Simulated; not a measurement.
**TiSi (Cmmm) under several functionals**

Plane-wave DFT with scalar-relativistic PAW potentials. The same structure was relaxed (cell and atoms, symmetry kept) in separate runs at each level. No spin polarisation.

Task: How do the levels LDA, PBE, PBEsol, r2SCAN compare?

Result:
```csv
level,cutoff (eV),k mesh,V (Å³/atom),a (Å),b (Å),c (Å),B0 (GPa)
LDA,420,10×6×10,13.757,3.574,4.089,3.766,–
PBEsol,420,10×6×10,14.132,3.601,4.143,3.789,138
r2SCAN,500,10×6×10,14.388,3.626,4.168,3.808,–
PBE,420,10×6×10,14.617,3.630,4.224,3.814,126
```

The usual order of volumes, LDA < PBEsol < PBE, holds here (13.757, 14.132, 14.617 Å³/atom). As a rule LDA overbinds; PBEsol, built on the gradient expansion of slowly varying densities, lies between LDA and PBE; PBE's stronger gradient term for exchange weakens bonds. r2SCAN lies 1.6 % under PBE in volume. B0 goes from 138.3 to 125.5 GPa as the volume grows by 3.4 %; on one curve with B' = 4.4 the volume alone, B ∝ V^(−B'), would give 119.3 GPa, and the rest of the difference is the functional's own stiffness.

Run times: 16 of the runs behind this (inputs of 8 atoms) needed 23 s to 8.4 min of wall time each (median 42 s), on 1 to 4 threads of various AMD EPYC and Intel Xeon processors. The hosts were shared, so the times are rough. The program was a development build.
